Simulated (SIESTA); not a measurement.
The system is TiNi.

```
Ni Ti
1.0
     2.88370    0.00000    0.00000
     0.00000    4.10620    0.00000
    -0.64457    0.00000    4.62268
Ni Ti
2 2
Direct
  0.03870 0.75000 0.17480
  0.96130 0.25000 0.82520
  0.58870 0.25000 0.28160
  0.41130 0.75000 0.71840
```

Base run:

| Item | Value |
| --- | --- |
| Program | SIESTA 5.4.2 |
| Functional | LDA |
| Potentials or basis | PseudoDojo 0.4 standard (LDA files) |
| Basis | DZP (energy shift 0.003 Ry; two zetas on semicore shells) |
| Grid cutoff | 800 Ry |
| Energy shift | 0.003 Ry |
| k mesh | 9 × 7 × 6 |
| Occupations | fermi-dirac, width 0.05 eV |
| Spin | collinear spin, ferromagnetic start |
| Starting moments | [1.0, 1.0, 1.0, 1.0] μB |

Its results: band gap on the k mesh none (metal or under the smearing width); pressure -12.5 GPa; net moment 0.00 μB per cell; largest force 0.222 eV/Å.

The run is repeated on the same cell with these changes: functional from LDA to PBEsol; potentials or basis from PseudoDojo 0.4 standard (LDA files) to PseudoDojo 0.4 standard (PBEsol files). What comes out?

Band gap on the k mesh none (metal or under the smearing width); pressure -6.9 GPa; net moment 0.00 μB per cell; largest force 0.169 eV/Å.

Caveats: short orbitals over semicore shells can move pressures by several GPa; the basis of atomic orbitals isn't converged, which shifts pressures, moduli and gaps.

Not every run made on this cell is shown here.

Wall times with 4 atoms in the input: PBEsol band structure, 4.1 min on one thread of Arm Neoverse V2; LDA band structure, 5.2 min on one thread of Arm Neoverse V1. Launch command of the longer: `siesta < TiNi.fdf > TiNi.out 2>&1`. The times give a sense of scale, and aren't a controlled comparison. The hosts were shared with other jobs.
